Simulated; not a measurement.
# LaGe3Rh: elastic constants, part 2 of 2

The task, for LaGe3Rh: relax to small forces and stress and compute the elastic constants.

DFT PBE, scalar-relativistic, plane waves, PAW.

## (3) Strained cells: the elastic tensor

input.yaml reads:

```yaml
crystal:
  lattice:
    - [-2.2329659231, 2.2329659231, 5.0727931836]
    - [2.2329659231, -2.2329659231, 5.0727931836]
    - [2.2329659231, 2.2329659231, -5.0727931836]
  atoms:
    - { symbol: La, position: [0.5795505254, 0.5795505254, 0.0] }
    - { symbol: Ge, position: [0.3415982644, 0.8415982644, 0.5] }
    - { symbol: Ge, position: [0.8415982644, 0.3415982644, 0.5] }
    - { symbol: Ge, position: [0.0001657878, 0.0001657878, 0.0] }
    - { symbol: Rh, position: [0.2388797281, 0.2388797281, 0.0] }
basis:
  ecutwfc: 420
kpoints:
  mp_grid: { grid: [12, 12, 12] }
hamiltonian:
  xc: pbe
scf:
  occupations: { method: fermi_dirac, width: 0.15 }
output:
  forces: true
  stress: true
  eigenvalues: true
elastic:
  mode: relaxed_ion
  amplitude: 0.005
  stencil: two_point
```

Launch:

```sh
$ dft run input.yaml --threads 2 --pin off --max-ram 5120MiB --backend cpu --events-out ev --progress --plain --runs-dir out
```

Output:

```text
Warning: RAYON_NUM_THREADS=2 ignored (pool sized by the plan → 2); use --threads N
band count auto-derived: 45 (N_el = 70.0; filled up to band 35; 42 by the electrons, moments and atoms)
Engine: dft, x86_64-unknown-linux-gnu
Pseudopotentials: kind: paw
Pseudopotential: La, paw, valence charge 11, recommended cutoff 420 eV (normal), La.paw
Pseudopotential: Ge, paw, valence charge 14, recommended cutoff 420 eV (normal), Ge.paw
Pseudopotential: Rh, paw, valence charge 17, recommended cutoff 420 eV (normal), Rh.paw
Functional definition: PBE
  parameter kappa = 0.804
  parameter beta = 0.06672455060314922
  exchange = pbe_x(kappa = kappa, mu = beta*pi^2/3)
  correlation = pbe_c(beta = beta)
Crystal: 5 atoms, lattice volume = 101.175 Å³
Basis set: ecut = 420 eV, 1985 PW (Γ), exchange–correlation on 90×90×90 points (8 copies of the dense FFT grid, shifted against one another)
Bands: 45, of which v1, the nominal top of the filled ones, is band 35 counted from 1 (34 counted from 0)
Symmetry: 8 space group operations
Space group: I4mm (ITA 107), of the structure as read, at distance tolerance 4.7e-5 Å
k-points: 163 of 1728 (time reversal used)
Non-local potential: La, projectors of the file, l = 0: 3, l = 1: 2, l = 2: 2, l = 3: 3
Non-local potential: Ge, projectors of the file, l = 0: 2, l = 1: 2, l = 2: 3, l = 3: 1
Non-local potential: Rh, projectors of the file, l = 0: 3, l = 1: 2, l = 2: 2, l = 3: 1
PAW form: soft (Blöchl's): semilocal exchange-correlation on the pseudo side does not see the compensation charge
PAW one-centre angular grid: La, 590 points (default); XC on 64 Gauss nodes
PAW one-centre angular grid: Ge, 590 points (default); XC on 64 Gauss nodes
PAW one-centre angular grid: Rh, 590 points (default); XC on 64 Gauss nodes
Initial density: superposition of atomic densities (neutral atoms: chi_scale 0, normalization atom), corrected by the library's trained network
Initial wavefunctions: pseudopotential atomic-orbital guess
Functional: x = pbe(κ = 0.804, μ = 0.2195149727645171), c = pbe(β = 0.06672455060314922)
SCF iter   1: F=—  HF=-25541.813014 eV  |F-HF|=—  |Δ(HF+E_count)|=         —  Δρ=3.13e-3  dr2=9.07e-3  ethr=1.77e-3  ⟨swp⟩=5.8  Hψ=24005  notcnv=0
preconditioner: auto → Kerker (q_TF=auto, 2.566 Å⁻¹)  [metal: Δε(μ)=0.017 eV  Ē_g=17.363 eV  σ=0.150 eV  W_gap=0.03  n_scr=32 (ndim 8)  ℏωp=28.6 eV  f_vac=0.000  D(μ)=1.77/eV (n_scr^D=10)]
SCF iter   2: F=—  HF=-25541.814514 eV  |F-HF|=—  |Δ(HF+E_count)|=   1.50e-3  Δρ=1.79e-3  dr2=3.00e-3  ethr=1.30e-5  ⟨swp⟩=2.0  Hψ=13960  notcnv=0
SCF iter   3: F=—  HF=-25541.814890 eV  |F-HF|=—  |Δ(HF+E_count)|=   3.76e-4  Δρ=3.23e-4  dr2=1.63e-4  ethr=4.29e-6  ⟨swp⟩=2.0  Hψ=9040  notcnv=0
SCF iter   4: F=—  HF=-25541.814892 eV  |F-HF|=—  |Δ(HF+E_count)|=   2.33e-6  Δρ=1.44e-4  dr2=2.72e-5  ethr=2.34e-7  ⟨swp⟩=2.9  Hψ=14277  notcnv=0
SCF iter   5: F=—  HF=-25541.814881 eV  |F-HF|=—  |Δ(HF+E_count)|=   1.12e-5  Δρ=5.99e-5  dr2=4.68e-6  ethr=3.88e-8  ⟨swp⟩=2.0  Hψ=12240  notcnv=0
SCF iter   6: F=—  HF=-25541.814992 eV  |F-HF|=—  |Δ(HF+E_count)|=   1.11e-4  Δρ=2.93e-5  dr2=1.35e-6  ethr=6.69e-9  ⟨swp⟩=2.1  Hψ=12290  notcnv=0
SCF iter   7: F=—  HF=-25541.814992 eV  |F-HF|=—  |Δ(HF+E_count)|=   3.24e-7  Δρ=9.63e-6  dr2=1.30e-7  ethr=1.93e-9  ⟨swp⟩=2.0  Hψ=12275  notcnv=0
SCF iter   8: F=—  HF=-25541.814992 eV  |F-HF|=—  |Δ(HF+E_count)|=   4.96e-9  Δρ=2.58e-6  dr2=8.39e-9  ethr=1.85e-10  ⟨swp⟩=2.0  Hψ=12467  notcnv=0
SCF iter   9: F=—  HF=-25541.814992 eV  |F-HF|=—  |Δ(HF+E_count)|=  2.62e-10  Δρ=1.31e-6  dr2=1.30e-9  ethr=1.20e-11  ⟨swp⟩=2.1  Hψ=12606  notcnv=0
SCF iter  10: F=—  HF=-25541.814992 eV  |F-HF|=—  |Δ(HF+E_count)|=   1.22e-9  Δρ=5.99e-7  dr2=3.43e-10  ethr=1.86e-12  ⟨swp⟩=2.4  Hψ=12468  notcnv=0
SCF iter  11: F=—  HF=-25541.814992 eV  |F-HF|=—  |Δ(HF+E_count)|=  3.64e-11  Δρ=1.77e-7  dr2=3.60e-11  ethr=4.90e-13 (applied; sched 1.00e-12)  ⟨swp⟩=2.0  Hψ=12298  notcnv=0
SCF iter  12: F=—  HF=-25541.814992 eV  |F-HF|=—  |Δ(HF+E_count)|=  7.28e-12  Δρ=5.60e-8  dr2=5.40e-12  ethr=5.14e-14 (applied; sched 1.00e-12)  ⟨swp⟩=2.8  Hψ=12762  notcnv=0
SCF iter  13: F=—  HF=-25541.814992 eV  |F-HF|=—  |Δ(HF+E_count)|=    0.00e0  Δρ=2.95e-8  dr2=5.04e-13  ethr=7.71e-15 (applied; sched 1.00e-12)  ⟨swp⟩=2.9  Hψ=14043  notcnv=0
SCF iter  14: F=-25541.814992 eV  HF=-25541.814992 eV  |F-HF|=3.64e-12  |Δ(HF+E_count)|=  3.64e-12  Δρ=9.37e-9  dr2=8.76e-14  ethr=1.00e-12  ⟨swp⟩=4.2  Hψ=25298  notcnv=0
SCF 1 converged in 14 iterations: F = -25541.814992 eV  dr2 = 8.76e-14
relax step   1: F+E_penalty+E_count = -25541.81499174 eV  Δ(F+E_penalty+E_count) = +0.000e0 eV  max|allowed force component| = 1.641e-4 eV/Å  Δτ_max = 0.0000 Å  (14 SCF iters, accepted)
[... from here on, the SCF cycles and remarks between the steps are left out ...]
relax step   2: F+E_penalty+E_count = -25541.81499174 eV  Δ(F+E_penalty+E_count) = -1.761e-9 eV  max|allowed force component| = 1.033e-4 eV/Å  Δτ_max = 0.0000 Å  (11 SCF iters, accepted)
relax step   3: F+E_penalty+E_count = -25541.81499174 eV  Δ(F+E_penalty+E_count) = -1.150e-9 eV  max|allowed force component| = 1.583e-6 eV/Å  Δτ_max = 0.0000 Å  (10 SCF iters, accepted)
relax step   1: F+E_penalty+E_count = -25541.81356849 eV  Δ(F+E_penalty+E_count) = +0.000e0 eV  max|allowed force component| = 4.050e-2 eV/Å  Δτ_max = 0.0000 Å  (15 SCF iters, accepted)
relax step   2: F+E_penalty+E_count = -25541.81368661 eV  Δ(F+E_penalty+E_count) = -1.181e-4 eV  max|allowed force component| = 1.631e-2 eV/Å  Δτ_max = 0.0031 Å  (11 SCF iters, accepted)
relax step   3: F+E_penalty+E_count = -25541.81370209 eV  Δ(F+E_penalty+E_count) = -1.548e-5 eV  max|allowed force component| = 4.168e-4 eV/Å  Δτ_max = 0.0012 Å  (11 SCF iters, accepted)
relax step   4: F+E_penalty+E_count = -25541.81370210 eV  Δ(F+E_penalty+E_count) = -1.211e-8 eV  max|allowed force component| = 2.686e-5 eV/Å  Δτ_max = 0.0000 Å  (11 SCF iters, accepted)
relax step   1: F+E_penalty+E_count = -25541.81360625 eV  Δ(F+E_penalty+E_count) = +0.000e0 eV  max|allowed force component| = 3.813e-2 eV/Å  Δτ_max = 0.0000 Å  (15 SCF iters, accepted)
relax step   2: F+E_penalty+E_count = -25541.81372630 eV  Δ(F+E_penalty+E_count) = -1.201e-4 eV  max|allowed force component| = 1.566e-3 eV/Å  Δτ_max = 0.0040 Å  (12 SCF iters, accepted)
relax step   3: F+E_penalty+E_count = -25541.81372652 eV  Δ(F+E_penalty+E_count) = -2.191e-7 eV  max|allowed force component| = 1.460e-5 eV/Å  Δτ_max = 0.0002 Å  (9 SCF iters, accepted)
relax step   1: F+E_penalty+E_count = -25541.81349296 eV  Δ(F+E_penalty+E_count) = +0.000e0 eV  max|allowed force component| = 6.782e-2 eV/Å  Δτ_max = 0.0000 Å  (14 SCF iters, accepted)
relax step   2: F+E_penalty+E_count = -25541.81374766 eV  Δ(F+E_penalty+E_count) = -2.547e-4 eV  max|allowed force component| = 2.608e-2 eV/Å  Δτ_max = 0.0046 Å  (12 SCF iters, accepted)
relax step   3: F+E_penalty+E_count = -25541.81378181 eV  Δ(F+E_penalty+E_count) = -3.415e-5 eV  max|allowed force component| = 1.083e-3 eV/Å  Δτ_max = 0.0020 Å  (11 SCF iters, accepted)
relax step   4: F+E_penalty+E_count = -25541.81378186 eV  Δ(F+E_penalty+E_count) = -4.935e-8 eV  max|allowed force component| = 6.254e-5 eV/Å  Δτ_max = 0.0001 Å  (12 SCF iters, accepted)
relax step   5: F+E_penalty+E_count = -25541.81378186 eV  Δ(F+E_penalty+E_count) = -2.474e-10 eV  max|allowed force component| = 3.398e-7 eV/Å  Δτ_max = 0.0000 Å  (9 SCF iters, accepted)
relax step   1: F+E_penalty+E_count = -25541.81353153 eV  Δ(F+E_penalty+E_count) = +0.000e0 eV  max|allowed force component| = 6.266e-2 eV/Å  Δτ_max = 0.0000 Å  (14 SCF iters, accepted)
relax step   2: F+E_penalty+E_count = -25541.81379805 eV  Δ(F+E_penalty+E_count) = -2.665e-4 eV  max|allowed force component| = 4.156e-3 eV/Å  Δτ_max = 0.0058 Å  (12 SCF iters, accepted)
relax step   3: F+E_penalty+E_count = -25541.81379909 eV  Δ(F+E_penalty+E_count) = -1.038e-6 eV  max|allowed force component| = 9.023e-5 eV/Å  Δτ_max = 0.0004 Å  (9 SCF iters, accepted)
relax step   4: F+E_penalty+E_count = -25541.81379909 eV  Δ(F+E_penalty+E_count) = -5.857e-10 eV  max|allowed force component| = 2.121e-5 eV/Å  Δτ_max = 0.0000 Å  (10 SCF iters, accepted)
relax step   1: F+E_penalty+E_count = -25541.81453001 eV  Δ(F+E_penalty+E_count) = +0.000e0 eV  max|allowed force component| = 4.751e-2 eV/Å  Δτ_max = 0.0000 Å  (14 SCF iters, accepted)
relax step   2: F+E_penalty+E_count = -25541.81462364 eV  Δ(F+E_penalty+E_count) = -9.363e-5 eV  max|allowed force component| = 2.236e-2 eV/Å  Δτ_max = 0.0027 Å  (11 SCF iters, accepted)
relax step   3: F+E_penalty+E_count = -25541.81464819 eV  Δ(F+E_penalty+E_count) = -2.455e-5 eV  max|allowed force component| = 2.004e-3 eV/Å  Δτ_max = 0.0018 Å  (10 SCF iters, accepted)
relax step   4: F+E_penalty+E_count = -25541.81464885 eV  Δ(F+E_penalty+E_count) = -6.610e-7 eV  max|allowed force component| = 6.776e-4 eV/Å  Δτ_max = 0.0006 Å  (9 SCF iters, accepted)
relax step   5: F+E_penalty+E_count = -25541.81464888 eV  Δ(F+E_penalty+E_count) = -3.000e-8 eV  max|allowed force component| = 3.390e-5 eV/Å  Δτ_max = 0.0001 Å  (12 SCF iters, accepted)
relax step   1: F+E_penalty+E_count = -25541.81453001 eV  Δ(F+E_penalty+E_count) = +0.000e0 eV  max|allowed force component| = 4.751e-2 eV/Å  Δτ_max = 0.0000 Å  (14 SCF iters, accepted)
relax step   2: F+E_penalty+E_count = -25541.81464883 eV  Δ(F+E_penalty+E_count) = -1.188e-4 eV  max|allowed force component| = 6.098e-4 eV/Å  Δτ_max = 0.0046 Å  (11 SCF iters, accepted)
relax step   3: F+E_penalty+E_count = -25541.81464888 eV  Δ(F+E_penalty+E_count) = -4.751e-8 eV  max|allowed force component| = 1.170e-4 eV/Å  Δτ_max = 0.0001 Å  (8 SCF iters, accepted)
relax step   4: F+E_penalty+E_count = -25541.81464888 eV  Δ(F+E_penalty+E_count) = -2.226e-9 eV  max|allowed force component| = 6.687e-6 eV/Å  Δτ_max = 0.0000 Å  (11 SCF iters, accepted)
relax step   1: F+E_penalty+E_count = -25541.81463067 eV  Δ(F+E_penalty+E_count) = +0.000e0 eV  max|allowed force component| = 2.279e-4 eV/Å  Δτ_max = 0.0000 Å  (13 SCF iters, accepted)
relax step   2: F+E_penalty+E_count = -25541.81463068 eV  Δ(F+E_penalty+E_count) = -3.834e-9 eV  max|allowed force component| = 8.288e-5 eV/Å  Δτ_max = 0.0000 Å  (11 SCF iters, accepted)
relax step   3: F+E_penalty+E_count = -25541.81463068 eV  Δ(F+E_penalty+E_count) = -3.820e-10 eV  max|allowed force component| = 4.181e-6 eV/Å  Δτ_max = 0.0000 Å  (9 SCF iters, accepted)
relax step   1: F+E_penalty+E_count = -25541.81463067 eV  Δ(F+E_penalty+E_count) = +0.000e0 eV  max|allowed force component| = 2.279e-4 eV/Å  Δτ_max = 0.0000 Å  (13 SCF iters, accepted)
relax step   2: F+E_penalty+E_count = -25541.81463068 eV  Δ(F+E_penalty+E_count) = -4.067e-9 eV  max|allowed force component| = 3.320e-5 eV/Å  Δτ_max = 0.0000 Å  (11 SCF iters, accepted)
iter 1 solved again at ethr=1.00e-12 eV; its pass at ethr=3.10e-3 eV (dr2=7.42e-12 eV) is discarded
SCF iter   1: F=—  HF=-25541.814632 eV  |F-HF|=—  |Δ(HF+E_count)|=         —  Δρ=4.02e-8  dr2=8.25e-13  ethr=1.00e-12  ⟨swp⟩=2.4  Hψ=51557  notcnv=0
SCF iter   2: F=—  HF=-25541.814631 eV  |F-HF|=—  |Δ(HF+E_count)|=   8.71e-7  Δρ=1.73e-8  dr2=1.54e-13  ethr=1.18e-15 (applied; sched 1.00e-12)  ⟨swp⟩=3.0  Hψ=31847  notcnv=0
iter 3 did not close the SCF: its close was put off for the readings that it lacked (scf_convergence_deferred on its scf_iter line)
SCF iter   3: F=-25541.814631 eV  HF=-25541.814631 eV  |F-HF|=0.00e0  |Δ(HF+E_count)|=  3.64e-12  Δρ=1.20e-8  dr2=7.17e-14  ethr=2.21e-16 (applied; sched 1.00e-12)  ⟨swp⟩=1.0  Hψ=12600  notcnv=0
iter 4 did not close the SCF: its close was put off for the readings that it lacked (scf_convergence_deferred on its scf_iter line)
SCF iter   4: F=-25541.814631 eV  HF=-25541.814631 eV  |F-HF|=0.00e0  |Δ(HF+E_count)|=  1.46e-11  Δρ=7.67e-9  dr2=2.94e-14  ethr=1.43e-16 (applied; sched 1.00e-12)  ⟨swp⟩=1.0  Hψ=12600  notcnv=0
iter 5 did not close the SCF: its close was put off for the readings that it lacked (scf_convergence_deferred on its scf_iter line)
SCF iter   5: F=-25541.814631 eV  HF=-25541.814631 eV  |F-HF|=7.28e-12  |Δ(HF+E_count)|=    0.00e0  Δρ=5.50e-9  dr2=1.54e-14  ethr=1.43e-16 (applied; sched 1.00e-12)  ⟨swp⟩=1.0  Hψ=12600  notcnv=0
iter 6 did not close the SCF: its close was put off for the readings that it lacked (scf_convergence_deferred on its scf_iter line)
SCF iter   6: F=-25541.814631 eV  HF=-25541.814631 eV  |F-HF|=7.28e-12  |Δ(HF+E_count)|=    0.00e0  Δρ=4.53e-9  dr2=1.04e-14  ethr=1.43e-16 (applied; sched 1.00e-12)  ⟨swp⟩=1.0  Hψ=12600  notcnv=0
SCF iter   7: F=-25541.814631 eV  HF=-25541.814631 eV  |F-HF|=3.64e-12  |Δ(HF+E_count)|=  7.28e-12  Δρ=3.42e-9  dr2=6.01e-15  ethr=1.00e-12  ⟨swp⟩=2.0  Hψ=31366  notcnv=0
SCF 42 converged in 7 iterations: F = -25541.814631 eV  dr2 = 6.01e-15
SCF converged after 14 iterations
Free energy (F): -25541.814992 eV
Harris-Foulkes:  -25541.814992 eV  (|F-HF|=0.00e0)
Internal energy: -25541.683897 eV  (E = F + TS)
E sigma→0 (E₀):  -25541.749444 eV
Entropy (-TS):   -0.131095 eV (-26.219 meV/atom)
Fermi energy:    13.348334 eV
--- Per-component energies (eV) ---
  E_band       = -501.041071
  E_kinetic    = 1101.512996
  E_local      = -9602.722946  (includes V_loc(G=0)·N_el)
  E_nonlocal   = 1704.106187
  E_hartree    = 4094.517065
  E_xc         = -589.837693
  E_vxc        = -622.551988  (∫ρ·V_xc dr)
  E_paw        = -15061.712450  (= ΣΔE_a)
  E_vpaw       = -1270.421361  (= ΣTr[D̂ρ^β])
  E_aug_tail   = 0.001911  (compensation charges beyond the density's cutoff)
  E_ewald      = -7187.548966
  E_smearing   = -0.131095  (= −TS)
  E_closure    = 0.000000  (closes the sum)
  Σ components = -25541.814992   (vs F -25541.814992, Δ=0.00e0)
--- Forces (eV/Å), atoms counted from 1 ---
  atom   1  La     0.00000000    -0.00000000     0.00000002
  atom   2  Ge     0.00000000    -0.00000000     0.00000034
  atom   3  Ge    -0.00000000    -0.00000000     0.00000034
  atom   4  Ge    -0.00000000    -0.00000000     0.00000090
  atom   5  Rh    -0.00000000     0.00000000    -0.00000159
  max |Σ_I F_I| component: 3.08e-9 eV/Å
--- Stress (GPa, compression-positive) ---
        0.000959      -0.000000      -0.000000
       -0.000000       0.000959       0.000000
       -0.000000       0.000000      -0.000141
  P = ⅓ Tr σ = 0.0006 GPa (0.006 kbar)
--- Band table (eV; the first three rows and the last of 163) ---
  k-point 0: bands = ["-65.1245", "-33.0643", "-33.0643", "-33.0484", "-19.4404", "-11.2473", "-11.2357", "-11.2164", "-11.2164", "-11.2098", "-11.1373", "-11.1332", "-11.1233", "-11.1167", "-11.1167", "-11.0849", "-11.0536", "-11.0429", "-11.0304", "-11.0304", "-3.2674", "-3.1224", "-3.1224", "1.6492", "6.1947", "6.2781", "8.8494", "8.8494", "10.0152", "10.3524", "10.8011", "10.9672", "11.8986", "11.8986", "13.4796", "13.4796", "14.2178", "14.6301", "15.2134", "15.2252", "15.2252", "15.3560", "15.3772", "15.7904", "15.7904"]
[... 3 lines left out ...]
--- Elastic constants: 4 strain directions × 2 members + reference (group order 8) ---
  dense FFT box of the reference and of every strained cell: 45×45×45
  strains applied: 11, 33, 23, 12; error gains: componentwise 1.00 (the most a stress slope's error grows in a printed constant), spectral 1.41 (1 for all six strains in a standard setting)
  reference relaxed by the batch: 3 steps; max|allowed force component| 1.64e-4 eV/Å at the deck's positions, 1.58e-6 at the last accepted step, 1.59e-6 by the solve of record
  largest displacement 2.3e-5 Å; the constants are those of the deck's cell at these positions:
  atoms:
    - { symbol: La, position: [0.5795482432684791, 0.5795482432684791, 4.3124929146108297e-35] }
    - { symbol: Ge, position: [0.34159918851360294, 0.8415991885136029, 0.5] }
    - { symbol: Ge, position: [0.8415991885136029, 0.34159918851360294, 0.5] }
    - { symbol: Ge, position: [0.0001658979178319342, 0.0001658979178319342, -7.129089849466026e-34] }
    - { symbol: Rh, position: [0.23888005188648334, 0.23888005188648334, 4.999796472876931e-34] }
  C = ∂σ_k/∂η_j (tension-positive GPa; Voigt order 11 22 33 23 13 12):
       161.410     58.902     67.376     -0.000      0.000     -0.000
        58.902    161.410     67.376      0.000      0.000     -0.000
        67.367     67.367    152.141     -0.000      0.000      0.000
         0.000      0.000     -0.000     43.141      0.000     -0.000
        -0.000     -0.000      0.000      0.000     43.141      0.000
         0.000      0.000      0.000      0.000      0.000     45.506
  reference stress σ⁰ (GPa):     -0.001     -0.001      0.000     -0.000      0.000      0.000
  C* (energy form; C + prestress term) asymmetry max|C*_kj − C*_jk| = 7.255e-3 GPa — a small one proves nothing (zero by symmetry where the batch's group is 432, −43m or m−3m); a large one is finite-difference/SCF noise where every solve meets its electron count
  moduli (Voigt/Reuss/Hill, GPa): K = 95.81/95.80/95.81   G = 45.11/44.90/45.00   E = 116.74   ν = 0.297
  mechanically stable: yes (min eigenvalue of sym C = 43.14 GPa)
  the stresses are not corrected for the forces that the relaxations left standing (`elastic.f_tol`)
  strain η (Voigt 11):  stress-route row diagonal C_11 = 161.41 GPa, energy-path curvature d²(F+E_count+ΔE)/dδ²/Ω₀ = 161.48 GPa
         δ    σ_11 (GPa)             F (eV)   n_scf  n_hpsi   n_pw
    -5.000e-3      -0.8195      -25541.8137021       7  168100   1993   relax 4 steps, max|allowed force component| 2.69e-5 eV/Å
     5.000e-3       0.7946      -25541.8137265       7  171163   2014   relax 3 steps, max|allowed force component| 1.46e-5 eV/Å
  strain η (Voigt 33):  stress-route row diagonal C_33 = 152.14 GPa, energy-path curvature d²(F+E_count+ΔE)/dδ²/Ω₀ = 152.32 GPa
         δ    σ_33 (GPa)             F (eV)   n_scf  n_hpsi   n_pw
    -5.000e-3      -0.7693      -25541.8137819       7   97626   1993   relax 5 steps, max|allowed force component| 3.40e-7 eV/Å
     5.000e-3       0.7521      -25541.8137991       7   98620   2012   relax 4 steps, max|allowed force component| 2.12e-5 eV/Å
  strain η (Voigt 23):  stress-route row diagonal C_44 = 43.14 GPa, energy-path curvature d²(F+E_count+ΔE)/dδ²/Ω₀ = 43.24 GPa
         δ    σ_23 (GPa)             F (eV)   n_scf  n_hpsi   n_pw
    -5.000e-3      -0.2157      -25541.8146489       7  288963   2005   relax 5 steps, max|allowed force component| 3.39e-5 eV/Å
     5.000e-3       0.2157      -25541.8146489       7  286934   2005   relax 4 steps, max|allowed force component| 6.69e-6 eV/Å
  strain η (Voigt 12):  stress-route row diagonal C_66 = 45.51 GPa, energy-path curvature d²(F+E_count+ΔE)/dδ²/Ω₀ = 45.56 GPa
         δ    σ_12 (GPa)             F (eV)   n_scf  n_hpsi   n_pw
    -5.000e-3      -0.2275      -25541.8146307       7  168538   2004   relax 3 steps, max|allowed force component| 4.18e-6 eV/Å
     5.000e-3       0.2275      -25541.8146307       7  168675   2004   relax 2 steps, max|allowed force component| 3.32e-5 eV/Å
```

Run time: 15 min. Hardware: 2 threads of AMD EPYC 9R45 (Zen 5), shared host; peak memory 1.9 GiB.

What follows for a polycrystal (Hill averages; density 7.545 g/cm³):

| quantity | value |
| --- | --- |
| bulk modulus B | 95.8 GPa |
| shear modulus G | 45.0 GPa |
| B/G | 2.13 |
| universal anisotropy index | 0.02 |
| sound speeds v_l, v_t | 4544, 2442 m/s |
| Debye temperature Θ | 298 K |

Young's modulus by Cartesian direction:

```
direction  E (GPa)
(1, 0, 0)      125
(0, 1, 0)      125
(0, 0, 1)      111
(1, 1, 0)      116
(1, 0, 1)      115
(0, 1, 1)      115
(1, 1, 1)      114
```

## (4) Results

This closing draws on all 2 parts.

| quantity | value |
| --- | --- |
| C11, C12, C44 (relaxed-ion) | 161, 59, 43 GPa |
| C33, C13, C66 (relaxed-ion) | 152, 67, 46 GPa |
| B, G, E (Hill) (relaxed-ion) | 96, 45, 117 GPa |
| Poisson ratio (relaxed-ion) | 0.30 |
| Debye temperature | 298 K |

**Reading.** It is stable against strain: the least eigenvalue of C is 43 GPa. B/G = 2.13 lies over 1.75, which by Pugh's rule of thumb suggests ductile behaviour; the elastic response is close to isotropic. Against the measured Debye temperature of LaGe3Rh, 341 K (“Discovery of Superconductivity and Electron-Phonon Drag in the Non-Centrosymmetric Weyl Semimetal LaRhGe3”, 2023, arxiv:2311.11402), the calculated 298 K is off by -12.6 %. 2 values of this kind are on record (296 to 341 K); this one was drawn at random, those with a stated uncertainty first. Spin-orbit coupling is left out for La.
